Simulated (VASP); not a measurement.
# MgTe (F-43m) in VASP: a series of runs

Aim: see how the results for MgTe move with the level of theory and the settings. Levels: r2SCAN-EpsX, PBE+D3(BJ), PBE, LDA. Tasks: electric field gradients, equation of state, RPA correlation energy, density of states.

Program: VASP 6.6.1. These are calculated values, not measurements. Logs are shortened: lines on timing, memory, paths and dates and some standing lists are left out, and cuts for length are marked.

### 1 The structure

The structure is cubic, space group F-43m (No. 216). Conventional cell: a = 6.464 Å, b = 6.464 Å, c = 6.464 Å, α = 90.00°, β = 90.00°, γ = 90.00°. Around Te (site symmetry -43m) lie 4 Mg at 2.80 Å. Mg (site symmetry -43m) has 4 Te at 2.80 Å as nearest neighbours.

The cell comes from a database or a generator and needn't be the stable form of this composition.

### 2 Electric field gradients, r2SCAN-EpsX

Contents of POSCAR:

```
MgTe
1.0
    0.0000000000      3.2319988239      3.2319988239
    3.2319988239      0.0000000000      3.2319988239
    3.2319988239      3.2319988239      0.0000000000
Te Mg
1 1
Direct
    0.2500000000      0.2500000000      0.2500000000
    0.0000000000      0.0000000000      0.0000000000
```

Contents of INCAR.step1:

```
PREC = Accurate ; ENCUT = 500
ISMEAR = 0 ; SIGMA = 0.05
LREAL = False ; LASPH = True
NELM = 100 ; ALGO = Normal
ISIF = 2 ; LWAVE = False
LCHARG = False ; GGA = PE
LEPSILON = True ; EDIFF = 1E-8
```

Contents of KPOINTS.step1:

```
Automatic mesh
0
G
  7 7 7
  0 0 0
```

Contents of INCAR.step2:

```
PREC = Accurate ; ENCUT = 500
ISMEAR = 0 ; SIGMA = 0.05
LREAL = False ; LASPH = True
NELM = 100 ; ALGO = Normal
ISIF = 2 ; LWAVE = True
LCHARG = False ; GGA = PE
EDIFF = 1E-5
```

Contents of KPOINTS.step2:

```
regular mesh
0
Gamma
  4 4 4
```

Contents of INCAR.step3:

```
PREC = Accurate ; ENCUT = 500
EDIFF = 1E-8 ; ISMEAR = 0
SIGMA = 0.05 ; LREAL = False
LASPH = True ; NELM = 100
ALGO = Normal ; ISIF = 2
LWAVE = False ; LCHARG = False
METAGGA = R2SCAN ; LHFCALC = True
AEXX = 0.1793 ; LMIXTAU = True
PRECFOCK = Fast ; LEFG = True
ISTART = 1
```

Contents of KPOINTS.step3:

```
regular mesh
0
Gamma
  4 4 4
```

Potentials or basis: VASP PAW PBE potentials, release 64 (Te, Mg).

Command:

```bash
$ cat potpaw_PBE.64/Te/POTCAR potpaw_PBE.64/Mg/POTCAR > POTCAR
$ cp INCAR.step1 INCAR
$ cp KPOINTS.step1 KPOINTS
$ mpirun -np 1 vasp_std > vasp.out
$ cp INCAR.step2 INCAR
$ cp KPOINTS.step2 KPOINTS
$ mpirun -np 1 vasp_std > vasp.out
$ cp INCAR.step3 INCAR
$ cp KPOINTS.step3 KPOINTS
$ mpirun -np 1 vasp_std > vasp.out
```

OUTCAR:

```text
PREC = Accurate
   ENCUT = 500
   EDIFF = 1E-8
   ISMEAR = 0
   LREAL = False
   LASPH = True
   NELM = 100
   ISIF = 2
   METAGGA = R2SCAN
   LHFCALC = True
   AEXX = 0.1793
   PRECFOCK = Fast
   ISTART = 1

 ion  position               nearest neighbor table
   1  0.250  0.250  0.250-   2 2.80   2 2.80   2 2.80   2 2.80
   2  0.000  0.000  0.000-   1 2.80   1 2.80   1 2.80   1 2.80

  LATTYP: Found a face centered cubic cell.
 ALAT       =     6.4639976478

  Lattice vectors:

 A1 = (   0.0000000000,   3.2319988239,   3.2319988239)
 A2 = (   3.2319988239,   0.0000000000,   3.2319988239)
 A3 = (   3.2319988239,   3.2319988239,   0.0000000000)

Analysis of symmetry for initial positions (statically):
=====================================================================
 Subroutine PRICEL returns:
 Original cell was already a primitive cell.

 Routine SETGRP: Setting up the symmetry group for a
 face centered cubic supercell.

 Subroutine GETGRP returns: Found 24 space group operations
 (whereof 24 operations were pure point group operations)
 out of a pool of 48 trial point group operations.

The static configuration has the point symmetry T_d .

Analysis of symmetry for dynamics (positions and initial velocities):
=====================================================================
 Subroutine PRICEL returns:
 Original cell was already a primitive cell.

 Routine SETGRP: Setting up the symmetry group for a
 face centered cubic supercell.

 Subroutine GETGRP returns: Found 24 space group operations
 (whereof 24 operations were pure point group operations)
 out of a pool of 48 trial point group operations.

The dynamic configuration has the point symmetry T_d .

 Subroutine INISYM returns: Found 24 space group operations
 (whereof 24 operations are pure point group operations),
 and found     1 'primitive' translations

----------------------------------------------------------------------------------------

                                     Primitive cell

  volume of cell :      67.5217

  direct lattice vectors                    reciprocal lattice vectors
     0.000000000  3.231998824  3.231998824    -0.154703027  0.154703027  0.154703027
     3.231998824  0.000000000  3.231998824     0.154703027 -0.154703027  0.154703027
     3.231998824  3.231998824  0.000000000     0.154703027  0.154703027 -0.154703027

  length of vectors
     4.570736570  4.570736570  4.570736570     0.267953502  0.267953502  0.267953502

  position of ions in fractional coordinates (direct lattice)
     0.250000000  0.250000000  0.250000000
     0.000000000  0.000000000  0.000000000

  ion indices of the primitive-cell ions
   primitive index   ion index
                 1           1
                 2           2

----------------------------------------------------------------------------------------

 KPOINTS: regular mesh

Automatic generation of k-mesh.
 Grid dimensions read from file:
 generate k-points for:    4    4    4

 Generating k-lattice:

  Cartesian coordinates                     Fractional coordinates (reciprocal lattice)
    -0.038675757  0.038675757  0.038675757     0.250000000  0.000000000  0.000000000
     0.038675757 -0.038675757  0.038675757     0.000000000  0.250000000  0.000000000
     0.038675757  0.038675757 -0.038675757     0.000000000  0.000000000  0.250000000

  Length of vectors
     0.066988376  0.066988376  0.066988376

  Shift w.r.t. Gamma in fractional coordinates (k-lattice)
     0.000000000  0.000000000  0.000000000

 Subroutine IBZKPT returns following result:
 ===========================================

 Found      8 irreducible k-points:

 Following reciprocal coordinates:
            Coordinates               Weight
  0.000000  0.000000  0.000000      1.000000
  0.250000  0.000000  0.000000      8.000000
  0.500000  0.000000  0.000000      4.000000
  0.250000  0.250000  0.000000      6.000000
  0.500000  0.250000  0.000000     24.000000
 -0.250000  0.250000  0.000000     12.000000
  0.500000  0.500000  0.000000      3.000000
 -0.250000  0.500000  0.250000      6.000000
   k-points           NKPTS =      8   k-points in BZ     NKDIM =     64   number of bands    NBANDS=      8
   number of dos      NEDOS =    301   number of ions     NIONS =      2
   total plane-waves  NPLWV =  46656
   dimension x,y,z NGX =    36 NGY =   36 NGZ =   36
   dimension x,y,z NGXF=    72 NGYF=   72 NGZF=   72
   ions per type =               1   1
   NGX,Y,Z   is equivalent  to a cutoff of  13.09, 13.09, 13.09 a.u.
   NGXF,Y,Z  is equivalent  to a cutoff of  26.19, 26.19, 26.19 a.u.
 SYSTEM =  unknown system
   PREC   = accura    normal or accurate (medium, high low for compatibility)
   ISTART =      1    job   : 0-new  1-cont  2-samecut
   ICHARG =      0    charge: 1-file 2-atom 10-const
   ISPIN  =      1    spin polarized calculation?
   LNONCOLLINEAR =      F non collinear calculations
   LSORBIT =      F    spin-orbit coupling
   LASPH  =      T    aspherical Exc in radial PAW
   ENCUT  =  500.0 eV  36.75 Ry    6.06 a.u.   8.33  8.33  8.33*2*pi/ulx,y,z
   NELM   =    100;   NELMIN=  2; NELMDL=  0     # of ELM steps
   EDIFF  = 0.1E-07   stopping-criterion for ELM
   LREAL  =      F    real-space projection
   EDIFFG = 0.1E-06   stopping-criterion for IOM
   NSW    =      0    number of steps for IOM
   IBRION =     -1    ionic relax: 0-MD 1-quasi-New 2-CG
   NFREE  =      0    steps in history (QN), initial steepest desc. (CG)
   ISIF   =      2    stress and relaxation
   ISYM   =      3    0-nonsym 1-usesym 2-fastsym
   POTIM  = 0.5000    time-step for ionic-motion
   TEBEG  =    0.0;   TEEND  =   0.0 temperature during run
   PSTRESS=    0.0 pullay stress
   NELECT =       8.0000    total number of electrons
   NUPDOWN=      -1.0000    fix difference up-down
   EMIN   =  10.00;   EMAX   =-10.00  energy-range for DOS
   EFERMI =   0.00;   METHOD = LEGACY
   ISMEAR =     0;   SIGMA  =   0.05  broadening in eV -4-tet -1-fermi 0-gaus
   EFERMI_NEDOS =   21; number of points for ismear=-14 and -15
   IALGO  =     38    algorithm
   IMIX   =      1    mixing-type and parameters
     AMIX     =   0.40;   BMIX     =  1.00
     AMIX_MAG =   1.60;   BMIX_MAG =  1.00
  volume/ion in A,a.u.               =      33.76       227.83
  Fermi-wavevector in a.u.,A,eV,Ry     =   0.804063  1.519460  8.796411  0.646518
  Thomas-Fermi vector in A             =   1.912049
   LORBIT       =      0    0 simple, 1 ext, 2 COOP (PROOUT), +10 PAW based schemes
   METAGGA = R2SCAN    functional components
   LHFCALC =     T    Hartree Fock is set to
   PRECFOCK=fast      Normal, Fast or Accurate (Low or Medium for compatibility)
   ENCUT4O =  -1.0   cutoff for four orbital integrals eV
   NKREDX  =     1    reduce k-point grid by
   NKREDY  =     1    reduce k-point grid by
   NKREDZ  =     1    reduce k-point grid by
   AEXX    =    0.1793 exact exchange contribution
   HFSCREEN=    0.0000 screening length (either q_TF or 0.3 A-1)
   HFSCREENC=   0.0000 screening length for correlation (either q_TF or 0.3 A-1)
   ENCUTFOCK=  -1.0 apply spherical cutoff to Coloumb kernel
   IVDW    =     0    specifies the selected vdW correction
   LEPSILON=     F    determine dielectric tensor
   LRPA    =     F    only Hartree local field effects (RPA)
 non-spin polarized calculation
 Gauss-broadening in eV      SIGMA  =   0.05
  energy-cutoff  :      500.00
  volume of cell :       67.52
 maximum number of plane-waves:      1724
 NGX is ok and might be reduce to    36
  NGX = 20; NGY = 20; NGZ = 20

 number of electron       8.0000000 magnetization

 Free energy of the ion-electron system (eV)
  ---------------------------------------------------
  ext. energy  EPLUGINS =         0.00000000
  ---------------------------------------------------
  free energy    TOTEN  =       -28.39014176 eV

  energy without entropy =      -28.39014176  energy(sigma->0) =      -28.39014176

 E-fermi :   1.2832     XC(G=0):  -6.9317

 val. band max:        1.0324939663   @ k =   0.0000   0.0000   0.0000
 cond. band min:       4.9635728861   @ k =   0.0000   0.0000   0.0000
 fundamental gap:      3.9310789198
 Fermi energy:         1.2831712684

 k-point     1 :       0.0000    0.0000    0.0000
  band No.  band energies     occupation
      1     -10.0860      2.00000
      2       1.0325      2.00000
      3       1.0325      2.00000
      4       1.0325      2.00000
      5       4.9636      0.00000
      6       8.0555      0.00000
      7       8.0555      0.00000
      8       8.0555      0.00000

 k-point     2 :       0.2500    0.0000    0.0000
  band No.  band energies     occupation
      1      -9.7805      2.00000
      2      -1.0429      2.00000
      3       0.7903      2.00000
      4       0.7903      2.00000
      5       6.0075      0.00000
      6       8.3954      0.00000
      7       8.3954      0.00000
      8       8.7207      0.00000

 k-point     3 :       0.5000    0.0000    0.0000
  band No.  band energies     occupation
      1      -9.4149      2.00000
      2      -2.4382      2.00000
      3       0.5803      2.00000
      4       0.5803      2.00000
      5       5.7572      0.00000
      6       8.0686      0.00000
      7       8.0686      0.00000
      8       9.9153      0.00000

 k-point     4 :       0.2500    0.2500    0.0000
  band No.  band energies     occupation
      1      -9.6777      2.00000
      2      -0.9444      2.00000
      3       0.3068      2.00000
      4       0.3068      2.00000
      5       6.4066      0.00000
      6       6.7519      0.00000
      7       9.4353      0.00000
      8       9.7835      0.00000

 k-point     5 :       0.5000    0.2500    0.0000
  band No.  band energies     occupation
      1      -9.3074      2.00000
      2      -2.0050      2.00000
      3      -0.5337      2.00000
      4       0.1227      2.00000
      5       6.1266      0.00000
      6       7.8300      0.00000
      7       9.1687      0.00000
      8       9.7434      0.00000

 k-point     6 :      -0.2500    0.2500    0.0000
  band No.  band energies     occupation
      1      -9.4318      2.00000
      2      -1.7227      2.00000
      3      -0.6232      2.00000
      4       0.5588      2.00000
      5       6.8686      0.00000
      6       8.2747      0.00000
      7       8.7254      0.00000
      8       9.0823      0.00000

 k-point     7 :       0.5000    0.5000    0.0000
  band No.  band energies     occupation
      1      -9.1852      2.00000
      2      -2.2325      2.00000
      3      -0.2500      2.00000
      4      -0.2500      2.00000
      5       5.1506      0.00000
      6       6.0123      0.00000
      7      12.6419      0.00000
      8      12.6419      0.00000

 k-point     8 :      -0.2500    0.5000    0.2500
  band No.  band energies     occupation
      1      -9.1781      2.00000
      2      -1.8173      2.00000
      3      -1.0011      2.00000
      4      -0.5118      2.00000
      5       6.9466      0.00000
      6       8.3462      0.00000
      7       8.8619      0.00000
      8       8.9520      0.00000

------------------------ aborting loop because EDIFF is reached ----------------------------------------

  FORCE on cell =-STRESS in cart. coord.  units (eV):
  Direction    XX          YY          ZZ          XY          YZ          ZX
  --------------------------------------------------------------------------------------
  -------------------------------------------------------------------------------------
  Total       -0.1730645     -0.1730645     -0.1730645      0.0000000     -0.0000000     -0.0000000
  in kB       -4.1065292     -4.1065292     -4.1065292      0.0000000     -0.0000000     -0.0000000
  external PRESSURE =      -4.1065292 kB  Pullay stress =       0.0000000 kB

 VOLUME and BASIS-vectors are now :
 -----------------------------------------------------------------------------
  energy-cutoff  :      500.00
  volume of cell :       67.52
      direct lattice vectors                 reciprocal lattice vectors
     0.000000000  3.231998824  3.231998824    -0.154703027  0.154703027  0.154703027
     3.231998824  0.000000000  3.231998824     0.154703027 -0.154703027  0.154703027
     3.231998824  3.231998824  0.000000000     0.154703027  0.154703027 -0.154703027

 POSITION                                       TOTAL-FORCE (eV/Angst)
 -----------------------------------------------------------------------------------
      1.61600      1.61600      1.61600         0.000000      0.000000      0.000000
      0.00000      0.00000      0.00000        -0.000000     -0.000000     -0.000000
 -----------------------------------------------------------------------------------
    total drift:                               -0.000002     -0.000002     -0.000002

  FREE ENERGIE OF THE ION-ELECTRON SYSTEM (eV)
  ---------------------------------------------------
  free  energy   TOTEN  =       -28.3901417563 eV

  energy  without entropy=      -28.3901417563  energy(sigma->0) =      -28.39014176

 Electric field gradients (V/A^2)
---------------------------------------------------------------------
 ion       V_xx      V_yy      V_zz      V_xy      V_xz      V_yz
---------------------------------------------------------------------
   1       0.000    -0.000     0.000    -0.000    -0.000    -0.000
   2      -0.000    -0.000     0.000     0.000     0.000    -0.000
---------------------------------------------------------------------

 Electric field gradients after diagonalization (V/A^2)
 (convention: |V_zz| > |V_xx| > |V_yy|)
----------------------------------------------------------------------
 ion       V_xx      V_yy      V_zz     asymmetry (V_yy - V_xx)/ V_zz
----------------------------------------------------------------------
   1       0.000     0.000    -0.000       0.102
   2      -0.000    -0.000     0.000       0.850
----------------------------------------------------------------------

           NMR quadrupolar parameters

 Cq : quadrupolar parameter    Cq=e*Q*V_zz/h
 eta: asymmetry parameters     (V_yy - V_xx)/ V_zz
 Q  : nuclear electric quadrupole moment in mb (millibarn)
----------------------------------------------------------------------
 ion       Cq(MHz)       eta       Q (mb)
----------------------------------------------------------------------
   1      -0.000       0.102       1.000
   2       0.000       0.850       1.000
----------------------------------------------------------------------
```

It took 3.1 min on 1 thread of Intel Xeon Platinum 8559C (Emerald Rapids), shared host; peak memory 0.28 GiB.

What came out:

* Free energy: -28.3901 eV
* Pressure: -0.4 GPa
* Band gap on the k mesh: 3.93 eV, direct

Levels at points of the mesh, in eV from the valence-band top:
```csv
k point,band 2,band 3,band 4,band 5,band 6,band 7
"(0.00, 0.00, 0.00)",0.00,0.00,0.00,3.93,7.02,7.02
"(0.50, 0.00, 0.00)",-3.47,-0.45,-0.45,4.72,7.04,7.04
"(0.50, 0.50, 0.00)",-3.26,-1.28,-1.28,4.12,4.98,11.61
```

Electric field gradients, principal values (V/Å²):
```
atom    Vxx    Vyy    Vzz
1 Te  0.000  0.000  0.000
2 Mg  0.000  0.000  0.000
```

Caveat: the k mesh is coarse (spacing up to 0.42 Å⁻¹), so the values aren't converged, least of all with exact exchange; the PAW data sets were made with another functional, which shifts forces and pressure a little; spin-orbit coupling is left out, which moves the levels of the heavy elements. A k mesh can miss the band edges.

### 3 Equation of state, PBE+D3(BJ) (atoms moved at random, drawn with an rms of 0.1 Å)

Contents of run.py:

```python
from ase.calculators.vasp import Vasp
from ase.eos import EquationOfState
from ase.io import Trajectory
from ase.io import read
from ase.units import GPa

atoms = read('POSCAR')
calc = Vasp(
    directory='calc',
    xc='pbe',
    pp='PBE',
    setups='minimal',
    prec='Accurate',
    encut=500,
    ediff=1e-06,
    ismear=2,
    sigma=0.01,
    lreal=False,
    lasph=True,
    nelm=100,
    algo='Fast',
    isif=2,
    lwave=False,
    lcharg=False,
    ivdw=12,
    kpts=[7, 7, 7],
    gamma=True,
)
atoms.calc = calc
cell = atoms.cell.copy()
volumes, energies = [], []
traj = Trajectory('eos.traj', 'w')
for x in [0.94, 0.96, 0.98, 1.0, 1.02, 1.04, 1.06]:
    atoms.set_cell(cell * x ** (1 / 3), scale_atoms=True)
    volumes.append(atoms.get_volume())
    energies.append(atoms.get_potential_energy())
    traj.write(atoms)
    print(f'{x:5.2f} {volumes[-1]:12.5f} {energies[-1]:14.6f}')

v0, e0, B = EquationOfState(volumes, energies, eos='birchmurnaghan').fit()
print(f'V0 = {v0:.4f} A^3, E0 = {e0:.6f} eV, B = {B / GPa:.2f} GPa')
```

Contents of POSCAR:

```
MgTe
1.0
    0.0000000000      3.2319988239      3.2319988239
    3.2319988239      0.0000000000      3.2319988239
    3.2319988239      3.2319988239      0.0000000000
Te Mg
1 1
Direct
    0.2600980000      0.2373060000      0.2516410000
    0.0022980000      0.0105690000      0.0006500000
```

Potentials or basis: VASP PAW PBE potentials, release 64 (Te, Mg).

Command:

```bash
$ python run.py
```

Wall time 4.7 min (1 thread of Intel Xeon Platinum 8559C (Emerald Rapids), shared host); peak memory 0.3 GiB.

It converged, with:

```yaml
Equilibrium_volume: 33.02 Å³/atom
Bulk_modulus_at_fixed_shape_and_positions: 38 GPa
Pressure_derivative_of_the_bulk_modulus: 4.2
```

Energy against volume, from the lowest point:
```
volume (Å³/atom)  energy (meV/atom)
          31.735               6.30
          32.410               1.36
          33.086               0.00
          33.761               1.85
          34.436               6.60
          35.111              13.95
          35.787              23.63
```

Caveat: the cell was scaled at fixed shape and fractional positions, which overstates the stiffness of a crystal with free parameters, most of all of layers and chains.

[end of part 1 of 3]
